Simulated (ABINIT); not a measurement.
# InP (F-43m) in ABINIT: settings compared

Aim: see how the results for InP move with the level of theory and the settings. Levels: BP86, LDA. Tasks: equation of state, band structure.

Program: ABINIT 10.8.3 (patched build). These are calculated values, not measurements. Logs are shortened: lines on timing, memory, paths and dates and some standing lists are left out, and cuts for length are marked. The log counts tension as positive stress, the text compression.

**The experiment to reproduce.**

From a printed reference work, data compilation, for a bulk crystal of InP at 1.6 K: band gap 1.4236 eV (direct).

The runs below are set against these values where they give the same quantity.

### 1 The structure

Symmetry: F-43m, No. 216, cubic system. The conventional cell has a = 5.861 Å, b = 5.861 Å, c = 5.861 Å, α = 90.00°, β = 90.00°, γ = 90.00°. In (site symmetry -43m) is surrounded by 4 P at 2.54 Å. P (site symmetry -43m) has 4 In at 2.54 Å as nearest neighbours.

### 2 Equation of state, BP86

Input file run.abi:

```
# Datasets: one volume each
ndtset 7
getwfk -1
scalecart1 3*0.9795861087
scalecart2 3*0.9864848297
scalecart3 3*0.9932883884
scalecart4 3*1.0000000000
scalecart5 3*1.0066227096
scalecart6 3*1.0131594038
scalecart7 3*1.0196128224

# Pseudopotentials
pp_dirpath "./"
pseudos "In.GGA_PBE-JTH_sp.xml, P.GGA_PBE-JTH.xml"

# Structure
acell 7.83169184 7.83169184 7.83169184
rprim
     0.0000000000     0.7071067812     0.7071067812
     0.7071067812     0.0000000000     0.7071067812
     0.7071067812     0.7071067812     0.0000000000
ntypat 2
znucl 49 15
natom 2
typat 1 2
xred
     0.0000000000     0.0000000000     0.0000000000
     0.7500000000     0.7500000000     0.7500000000

# Plane-wave basis
ecut 20.0
pawecutdg 40.0

# k points
kptopt 1
ngkpt 8 8 8
nshiftk 1
shiftk 0.0 0.0 0.0

# Exchange and correlation
ixc -106132

# Bands and occupations
nband 8
occopt 3
tsmear 0.00183747

# SCF cycle
nstep 100
tolvrs 1.0e-9

# Output
iomode 3
prtwf 1
prtden 0
prteig 0
prtebands 0
enunit 2
```

Potentials or basis: JTH PAW PBE v2.0 sp.

Started as:

```console
> abinit run.abi > log 2>&1
```

run.abo:

```text
.Version 10.8.3 of ABINIT
 DATASET    1 : space group F-4 3 m (#216); Bravais cF (face-center cubic)
================================================================================
 Values of the parameters that define the memory need for DATASET  1.
     intxc =       0    ionmov =       0      iscf =      17    lmnmax =      13
     lnmax =       5     mgfft =      32  mpssoang =       3    mqgrid =    3001
     natom =       2  nloc_mem =       2    nspden =       1   nspinor =       1
    nsppol =       1      nsym =      24    n1xccc =       1    ntypat =       2
    occopt =       3   xclevel =       2
       mpw =        1384          nfft =       32768          nkpt =          29
 PAW method is used; the additional fine FFT grid is defined by:
   mgfftf=        45    nfftf =     91125
================================================================================
================================================================================
[... 71 lines left out ...]
 DATASET    7 : space group F-4 3 m (#216); Bravais cF (face-center cubic)
================================================================================
 Values of the parameters that define the memory need for DATASET  7.
     intxc =       0    ionmov =       0      iscf =      17    lmnmax =      13
     lnmax =       5     mgfft =      36  mpssoang =       3    mqgrid =    3001
     natom =       2  nloc_mem =       2    nspden =       1   nspinor =       1
    nsppol =       1      nsym =      24    n1xccc =       1    ntypat =       2
    occopt =       3   xclevel =       2
       mpw =        1556          nfft =       46656          nkpt =          29
 PAW method is used; the additional fine FFT grid is defined by:
   mgfftf=        48    nfftf =    110592
================================================================================
================================================================================

--------------------------------------------------------------------------------
------------- Echo of variables that govern the present computation ------------
--------------------------------------------------------------------------------
 -outvars: echo values of preprocessed input variables --------
            acell      7.8316918400E+00  7.8316918400E+00  7.8316918400E+00 Bohr
              amu      1.14820000E+02  3.09737620E+01
             ecut      2.00000000E+01 Hartree
           enunit           2
           getwfk          -1
              ixc     -106132
           jdtset        1    2    3    4    5    6    7
         kptrlatt        8    0    0      0    8    0      0    0    8
          kptrlen1     6.13745323E+01
          kptrlen2     6.18067615E+01
          kptrlen3     6.22330285E+01
          kptrlen4     6.26535347E+01
          kptrlen5     6.30684709E+01
          kptrlen6     6.34780179E+01
          kptrlen7     6.38823474E+01
            natom           2
            nband           8
           ndtset           7
            ngfft1         32      32      32
            ngfft2         32      32      32
            ngfft3         32      32      32
            ngfft4         32      32      32
            ngfft5         32      32      32
            ngfft6         32      32      32
            ngfft7         36      36      36
          ngfftdg1         45      45      45
          ngfftdg2         45      45      45
          ngfftdg3         48      48      48
          ngfftdg4         48      48      48
          ngfftdg5         48      48      48
          ngfftdg6         48      48      48
          ngfftdg7         48      48      48
             nkpt          29
            nstep         100
             nsym          24
           ntypat           2
           occopt           3
        pawecutdg      4.00000000E+01 Hartree
         pawxcdev           0
           prtden           0
        prtebands           0
           prteig           0
            rprim1     0.0000000000E+00  6.9267198023E-01  6.9267198023E-01
                       6.9267198023E-01  0.0000000000E+00  6.9267198023E-01
                       6.9267198023E-01  6.9267198023E-01  0.0000000000E+00
            rprim2     0.0000000000E+00  6.9755011263E-01  6.9755011263E-01
[... 15 lines left out ...]
                       7.2097514092E-01  0.0000000000E+00  7.2097514092E-01
                       7.2097514092E-01  7.2097514092E-01  0.0000000000E+00
          spgroup         216
           tolvrs      1.00000000E-09
           tsmear      1.83747000E-03 Hartree
            typat      1  2
           useylm           1
           xangst1     0.0000000000E+00  0.0000000000E+00  0.0000000000E+00
                       4.3060156345E+00  4.3060156345E+00  4.3060156345E+00
           xangst2     0.0000000000E+00  0.0000000000E+00  0.0000000000E+00
                       4.3363406873E+00  4.3363406873E+00  4.3363406873E+00
           xangst3     0.0000000000E+00  0.0000000000E+00  0.0000000000E+00
                       4.3662474304E+00  4.3662474304E+00  4.3662474304E+00
           xangst4     0.0000000000E+00  0.0000000000E+00  0.0000000000E+00
                       4.3957499971E+00  4.3957499971E+00  4.3957499971E+00
           xangst5     0.0000000000E+00  0.0000000000E+00  0.0000000000E+00
                       4.4248617728E+00  4.4248617728E+00  4.4248617728E+00
           xangst6     0.0000000000E+00  0.0000000000E+00  0.0000000000E+00
                       4.4535954463E+00  4.4535954463E+00  4.4535954463E+00
           xangst7     0.0000000000E+00  0.0000000000E+00  0.0000000000E+00
                       4.4819630611E+00  4.4819630611E+00  4.4819630611E+00
            xcart1     0.0000000000E+00  0.0000000000E+00  0.0000000000E+00
                       8.1371902431E+00  8.1371902431E+00  8.1371902431E+00
            xcart2     0.0000000000E+00  0.0000000000E+00  0.0000000000E+00
                       8.1944962876E+00  8.1944962876E+00  8.1944962876E+00
            xcart3     0.0000000000E+00  0.0000000000E+00  0.0000000000E+00
                       8.2510118415E+00  8.2510118415E+00  8.2510118415E+00
            xcart4     0.0000000000E+00  0.0000000000E+00  0.0000000000E+00
                       8.3067636125E+00  8.3067636125E+00  8.3067636125E+00
            xcart5     0.0000000000E+00  0.0000000000E+00  0.0000000000E+00
                       8.3617768956E+00  8.3617768956E+00  8.3617768956E+00
            xcart6     0.0000000000E+00  0.0000000000E+00  0.0000000000E+00
                       8.4160756691E+00  8.4160756691E+00  8.4160756691E+00
            xcart7     0.0000000000E+00  0.0000000000E+00  0.0000000000E+00
                       8.4696826919E+00  8.4696826919E+00  8.4696826919E+00
             xred      0.0000000000E+00  0.0000000000E+00  0.0000000000E+00
                       7.5000000000E-01  7.5000000000E-01  7.5000000000E-01
            znucl       49.00000   15.00000

================================================================================

 chkinp: Checking input parameters for consistency, jdtset=   1.

 chkinp: Checking input parameters for consistency, jdtset=   2.
[... 36 lines left out ...]
 getcut: wavevector=  0.0000  0.0000  0.0000  ngfft=  45  45  45
         ecut(hartree)=     40.000   => boxcut(ratio)=   2.01446

--- Pseudopotential description ------------------------------------------------
- pspini: atom type   1  psp file is ./In.GGA_PBE-JTH_sp.xml
 Pseudopotential format is: paw10
 basis_size (lnmax)=  5 (lmn_size= 13), orbitals=   0   0   1   1   2
 Spheres core radius: rc_sph= 2.90115454
 Shapefunction is SIN type: shapef(r)=[sin(pi*r/rshp)/(pi*r/rshp)]**2
 Radius for shape functions =  2.20905649
 Compensation charge density is not taken into account in XC energy/potential

- pspini: atom type   2  psp file is ./P.GGA_PBE-JTH.xml
 Pseudopotential format is: paw10
 basis_size (lnmax)=  4 (lmn_size=  8), orbitals=   0   0   1   1
 Spheres core radius: rc_sph= 1.60765221
 Shapefunction is SIN type: shapef(r)=[sin(pi*r/rshp)/(pi*r/rshp)]**2
 Radius for shape functions =  1.60765221
 Compensation charge density is not taken into account in XC energy/potential

   2.29043081E+02                                ecore*ucvol(ha*bohr**3)
--------------------------------------------------------------------------------

[... 1083 lines left out ...]
 getcut: wavevector=  0.0000  0.0000  0.0000  ngfft=  36  36  36
         ecut(hartree)=     20.000   => boxcut(ratio)=   2.23940

 getcut : COMMENT -
  Note that boxcut > 2.2 ; recall that boxcut=Gcut(box)/Gcut(sphere) = 2
  is sufficient for exact treatment of convolution.
  Such a large boxcut is a waste : you could raise ecut
  e.g. ecut=   25.074542 Hartrees makes boxcut=2

 Fine grid specifications (used for densities):

 getcut: wavevector=  0.0000  0.0000  0.0000  ngfft=  48  48  48
         ecut(hartree)=     40.000   => boxcut(ratio)=   2.11133
--------------------------------------------------------------------------------
[... 147 lines left out ...]
-Cartesian components of stress tensor (GPa)         [Pressure=  1.6031E+00 GPa]
- sigma(1 1)= -1.60313674E+00  sigma(3 2)=  0.00000000E+00
- sigma(2 2)= -1.60313674E+00  sigma(3 1)=  0.00000000E+00
- sigma(3 3)= -1.60313674E+00  sigma(2 1)=  0.00000000E+00

== END DATASET(S) ==============================================================
================================================================================

 -outvars: echo values of variables after computation  --------
            acell      7.8316918400E+00  7.8316918400E+00  7.8316918400E+00 Bohr
           etotal1    -8.7534215501E+00
           etotal2    -8.7560037731E+00
           etotal3    -8.7580801524E+00
           etotal4    -8.7597046013E+00
           etotal5    -8.7609242067E+00
           etotal6    -8.7617800041E+00
           etotal7    -8.7623079489E+00
            fcart1    -7.7556098030E-30 -1.3960097645E-29  2.3266829409E-29
                       7.7556098030E-30  1.3960097645E-29 -2.3266829409E-29
            fcart2    -1.5402745990E-30 -1.5402745990E-30  4.6208237970E-30
                       1.5402745990E-30  1.5402745990E-30 -4.6208237970E-30
            fcart3    -3.0594488836E-30 -1.5297244418E-30  6.1188977672E-30
                       3.0594488836E-30  1.5297244418E-30 -6.1188977672E-30
            fcart4     1.2979700237E-47 -1.5194575255E-30 -1.2979700237E-47
                      -1.2979700237E-47  1.5194575255E-30  1.2979700237E-47
            fcart5    -3.0189216099E-30 -1.5094608049E-30  6.0378432197E-30
                       3.0189216099E-30  1.5094608049E-30 -6.0378432197E-30
[... 38 lines left out ...]
                       0.0000000000E+00  0.0000000000E+00  0.0000000000E+00
           xangst1     0.0000000000E+00  0.0000000000E+00  0.0000000000E+00
                       4.3060156345E+00  4.3060156345E+00  4.3060156345E+00
           xangst2     0.0000000000E+00  0.0000000000E+00  0.0000000000E+00
                       4.3363406873E+00  4.3363406873E+00  4.3363406873E+00
           xangst3     0.0000000000E+00  0.0000000000E+00  0.0000000000E+00
                       4.3662474304E+00  4.3662474304E+00  4.3662474304E+00
           xangst4     0.0000000000E+00  0.0000000000E+00  0.0000000000E+00
                       4.3957499971E+00  4.3957499971E+00  4.3957499971E+00
           xangst5     0.0000000000E+00  0.0000000000E+00  0.0000000000E+00
                       4.4248617728E+00  4.4248617728E+00  4.4248617728E+00
           xangst6     0.0000000000E+00  0.0000000000E+00  0.0000000000E+00
                       4.4535954463E+00  4.4535954463E+00  4.4535954463E+00
           xangst7     0.0000000000E+00  0.0000000000E+00  0.0000000000E+00
                       4.4819630611E+00  4.4819630611E+00  4.4819630611E+00
             xred      0.0000000000E+00  0.0000000000E+00  0.0000000000E+00
                       7.5000000000E-01  7.5000000000E-01  7.5000000000E-01
 Calculation completed.
```

Run time: 65 s. Hardware: 1 thread of Intel Xeon Platinum 8375C at 2.90GHz (Ice Lake), shared host; peak memory 0.16 GiB.

What came out:

```yaml
Equilibrium_volume: "27.37 Å³/atom (rough: see the caveat)"
Bulk_modulus: 60 GPa (rough)
```

Energy against volume, from the lowest point:
```tsv
volume (Å³/atom)	energy (meV/atom)
23.657	120.91
24.160	85.77
24.663	57.52
25.167	35.42
25.670	18.83
26.173	7.18
26.677	0.00
```

Caveat: the cutoff is too short for stress, so the log's stress isn't used; pressures at fixed basis lie under the slope of the energies; the minimum lies near or beyond the end of the volumes run; the PAW data sets were made with another functional, which shifts forces and pressure a little; this set keeps more shells in the core, which shifts pressures and gaps.

### 3 Band structure, LDA

Input file run.abi:

```
# Datasets: ground state, then fixed potential
ndtset 2

# Pseudopotentials
pp_dirpath "./"
pseudos "In.LDA_PW-JTH.xml, P.LDA_PW-JTH.xml"

# Structure
acell 3*1.0
rprim
     0.0000000000     5.5378424082     5.5378424082
     5.5378424082     0.0000000000     5.5378424082
     5.5378424082     5.5378424082     0.0000000000
ntypat 2
znucl 49 15
natom 2
typat 1 2
xred
     0.0000000000     0.0000000000     0.0000000000
     0.7500000000     0.7500000000     0.7500000000

# Plane-wave basis
ecut 544.227725 eV
pawecutdg 40.0

# Exchange and correlation
ixc 7

# Bands and occupations
occopt 3
tsmear 0.00183747

# SCF cycle
nstep 100

# Output
iomode 3
prtwf 0
prteig 0
prtebands 0
prtden1 1

# Dataset 1
kptopt1 1
ngkpt1 8 8 8
nshiftk1 1
shiftk1 0.0 0.0 0.0
nband1 13
tolvrs1 1.0e-9

# Dataset 2: bands along G-X-W-K-G-L-U-W-L-K
iscf2 -2
getden2 1
nband2 17
nbdbuf2 2
tolwfr2 1.0e-12
kptopt2 -9
ndivsm2 8
prteig2 1
kptbounds2
     0.0000000000     0.0000000000     0.0000000000
     0.5000000000     0.0000000000     0.5000000000
     0.5000000000     0.2500000000     0.7500000000
     0.3750000000     0.3750000000     0.7500000000
     0.0000000000     0.0000000000     0.0000000000
     0.5000000000     0.5000000000     0.5000000000
     0.6250000000     0.2500000000     0.6250000000
     0.5000000000     0.2500000000     0.7500000000
     0.5000000000     0.5000000000     0.5000000000
     0.3750000000     0.3750000000     0.7500000000
```

Potentials or basis: JTH PAW LDA v2.0.

Started as:

```console
> abinit run.abi > log 2>&1
```

Wall time 72 s (1 thread of Intel Xeon Platinum 8375C at 2.90GHz (Ice Lake), shared host); peak memory 0.14 GiB.

Results (log left out):

```yaml
Free_energy: -1766.0456 eV
Band_gap_on_the_k_mesh: 0.46 eV, direct
Valence_electrons_inside_the_program's_atomic_spheres: In 11.27; P 1.59
```

Levels at the corners of the path, in eV from the valence-band top:
```csv
point,band 7,band 8,band 9,band 10,band 11,band 12
Γ,0.00,0.00,0.00,0.46,3.95,3.95
X,-5.89,-2.37,-2.37,1.60,2.11,8.98
W,-5.74,-3.01,-2.99,4.18,4.25,5.39
K,-5.75,-3.38,-1.98,2.20,4.26,7.36
Γ,0.00,0.00,0.00,0.46,3.95,3.95
L,-5.85,-1.00,-1.00,1.29,4.70,4.70
U,-5.75,-3.38,-1.98,2.20,4.26,7.36
W,-5.74,-3.01,-2.99,4.18,4.25,5.39
L,-5.85,-1.00,-1.00,1.29,4.70,4.70
K,-5.75,-3.38,-1.98,2.20,4.26,7.36
```

Caveat: the cutoff is too short for stress, so the log's stress isn't used; spin-orbit coupling is left out, which moves the levels of the heavy elements.

### 4 How close it comes

Step 3. Measured gap of InP: 1.4236 eV (direct; 1.6 K; a printed reference work, data compilation). This calculation gives 0.46 eV (-0.96 eV). Spin-orbit coupling on In is left out. The value is that of LDA, without temperature or zero-point motion. Semilocal functionals fall short of measured gaps as a rule.
